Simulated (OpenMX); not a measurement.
# SiO2 under changes of volume

One of the cells (12.634 Å³/atom); the others are scaled copies at fixed shape and fractional positions:

```xyz
9
Lattice="4.9166 0.0000 0.0000 -2.4583 4.2579 0.0000 0.0000 0.0000 5.4316" Properties=species:S:1:pos:R:3 pbc="T T T"
Si    2.3049    0.0000    3.6211
Si    1.3058    2.2618    0.0000
Si   -1.1524    1.9961    1.8105
O     3.2409    0.6154    2.4561
O     2.7632    2.4989    0.6455
O     1.3708    1.1435    4.2666
O     0.3049    1.7589    1.1650
O     0.7826    3.6424    4.7861
O    -1.0875    3.1144    2.9756
```

The cell comes from a database or a generator and needn't be the stable form of this composition.

```yaml
Program: OpenMX 3.8.5
Functional: PBE
Potentials_or_basis: OpenMX 2013 PBE set, Si7.0-s2p1d1, O6.0-s2p2, fixed grid of 50 × 50 × 64 points
k_mesh: 7 × 7 × 5
Occupations: fermi-dirac, width 0.05 eV
Spin: no spin polarisation
```

| volume (Å³/atom) | energy over the lowest point (meV/atom) | gap on the mesh (eV) | largest force (eV/Å) |
| --- | --- | --- | --- |
| 11.876 | 108.90 | 6.83 | 1.163 |
| 12.129 | 72.45 | 6.63 | 0.882 |
| 12.381 | ? | ? | ? |
| 12.634 | 23.64 | 6.22 | 0.381 |
| 12.887 | 9.78 | 6.02 | 0.186 |
| 13.139 | 2.10 | 5.81 | 0.168 |
| 13.392 | 0.00 | 5.61 | 0.291 |

What does the run at 12.381 Å³/atom give?

Energy over the lowest point 44.28 meV/atom; gap on the mesh 6.43 eV; largest force 0.621 eV/Å.

Worked out: A Birch-Murnaghan fit of order 3 (a polynomial in V^(-2/3)) to the other rows has its minimum at 13.37 Å³/atom with B0 = V·E''(V) = 173 GPa and B' = 4.0 at fixed shape and positions, which overstates the stiffness. It gives 44.36 meV/atom at 12.381 Å³/atom, against the run's 44.28. A straight line through the other rows of the gap, of slope -10.2 eV per unit of ln V, gives 6.42 eV, against the run's 6.43.

Energies are extrapolated to zero smearing.

Caveats: an odd mesh through Γ misses points on the zone boundary, where band edges often lie; the basis of atomic orbitals isn't converged, which shifts pressures, moduli and gaps; forces of over 1 eV/Å show positions far from the minimum, so gaps and moduli don't describe the material at rest (some runs).

Timing: 7 timed runs behind this (PBE single point; inputs of 9 atoms) took 2.8 to 3.7 min of wall time each (median 3.3 min), on one thread of Intel Xeon Platinum 8375C (Ice Lake). Launch command: `openmx SiO2.dat -nt 1 > SiO2.std`. The hosts were shared with other jobs, which can slow a run.
